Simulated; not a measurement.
# Ba2SrTi3O9: ¹³⁵Ba nuclear quadrupole resonance

Cell: a Materials Project structure (computed, not necessarily an observed phase).

```cif
data_Ba2SrTi3O9
_symmetry_space_group_name_H-M 'Cmm2'
_symmetry_Int_Tables_number 35
_cell_length_a 5.6444
_cell_length_b 16.9095
_cell_length_c 4.0980
_cell_angle_alpha 90.000
_cell_angle_beta 90.000
_cell_angle_gamma 90.000
loop_
_atom_site_label
_atom_site_type_symbol
_atom_site_symmetry_multiplicity
_atom_site_Wyckoff_symbol
_atom_site_fract_x
_atom_site_fract_y
_atom_site_fract_z
Ba Ba 4 e 0.5000 0.8330 0.9950
Sr Sr 2 a 0.0000 0.0000 0.0048
Ti4 Ti 4 e 0.5000 0.3353 0.5137
Ti6 Ti 2 b 0.5000 0.0000 0.5143
O7 O 4 e 0.5000 0.3374 0.9645
O9 O 2 b 0.5000 0.0000 0.9644
O10 O 8 f 0.2470 0.9183 0.4730
O11 O 4 c 0.7500 0.7500 0.4781
```

One atom of each set is listed; the run and its k-mesh use a cell of 15 atoms with edges of 8.91, 8.91, 4.10 Å.

Computed with an electronic-structure code: DFT, r2SCAN, plane waves and PAW (field gradients read without the response of the frozen cores, which leaves them typically 4 to 6 % off), scalar-relativistic, 500 eV cutoff, Γ-centred 4×4×5 k-points, Fermi–Dirac smearing 0.02 eV.

¹³⁵Ba: I = 3/2, Q = 153.0 mb (year-2017 value). Static lattice, zero field.

Q: Predict the zero-field ¹³⁵Ba lines of each site.

A: For I = 3/2 there is one line, ν = (|C_Q|/2)(1 + η²/3)^½.

```
site  atoms  V_zz (10²¹ V/m²)  C_Q (MHz)     η  line frequencies (MHz)
  Ba      2              1.16       4.28  0.04                    2.14
```

Q: And for ¹³⁷Ba (I = 3/2, Q = 236.0 mb) on Ba?

A: C_Q scales with Q to 6.61 MHz, with lines at 3.31 MHz.

At this cell the r2SCAN pressure is -5 GPa, so with r2SCAN the cell would shrink if it were relaxed. The entry's cell may itself be off. The largest force is 0.3 eV/Å, so the atoms aren't at the calculated equilibrium and relaxing them would move these values. Without spin–orbit coupling (the program notes it for Ba) the gradients can shift by some per cent, and by up to a factor of two, as the program warns.

The run took 73 s of wall time (73 s of CPU time) and 1.3 GiB at its peak, on 1 thread of Intel Xeon Platinum 8375C CPU @ 2.90GHz (Ice Lake) (x86_64; 16 cores open to the job, memory cap 3.0 GiB, no GPU), a shared host with a load of 0.6 a core.
